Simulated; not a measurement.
A plane-wave DFT run (scalar-relativistic PAW potentials unless the input names others): input and command.

```yaml
crystal:
  lattice:
    - [3.8810974678, 0.0, 0.0]
    - [-1.9405487339, 3.3611290017, 0.0]
    - [0.0, 0.0, 6.3938253981]
  atoms:
    - { symbol: ga, position: [0.6666666667, 0.3333333333, 0.4999503393] }
    - { symbol: Ga, position: [0.3333333333, 0.6666666667, 0.9999503393] }
    - { symbol: P, position: [0.6379285306, 0.3122955576, 0.9053298392] }
    - { symbol: P, position: [0.3333333333, 0.6666666667, 0.3740496607] }
basis:
  ecutwfc: 420
kpoints:
  mp_grid: { grid: [12, 12, 4] }
hamiltonian:
  xc: pbe
scf:
  occupations: { method: gaussian, width: 0.05 }
  max_iter: 75
output:
  forces: true
  eigenvalues: true
  stress: true
```

```bash
dft run input.yaml --threads 2 --pin off --max-ram 5120MiB --backend cpu --events-out ev --progress --plain --runs-dir out
```

Question: What will the program do with this input?

Answer: The program refuses it, because of an unknown element (crystal.atoms[0].symbol: "Ga" → "ga"). With the sound run's settings it is accepted.

Abridged log:
```
Error: YAML parse error: error: line 7 column 17: `ga` is not an element symbol (H … Og, case-exact)
 --> <input>:7:17
  |
5 |     - [0.0, 0.0, 6.3938253981]
6 |   atoms:
7 |     - { symbol: ga, position: [0.6666666667, 0.3333333333, 0.4999503393] }
  |                 ^ `ga` is not an element symbol (H … Og, case-exact)
8 |     - { symbol: Ga, position: [0.3333333333, 0.6666666667, 0.9999503393] }
9 |     - { symbol: P, position: [0.6379285306, 0.3122955576, 0.9053298392] }
  |
```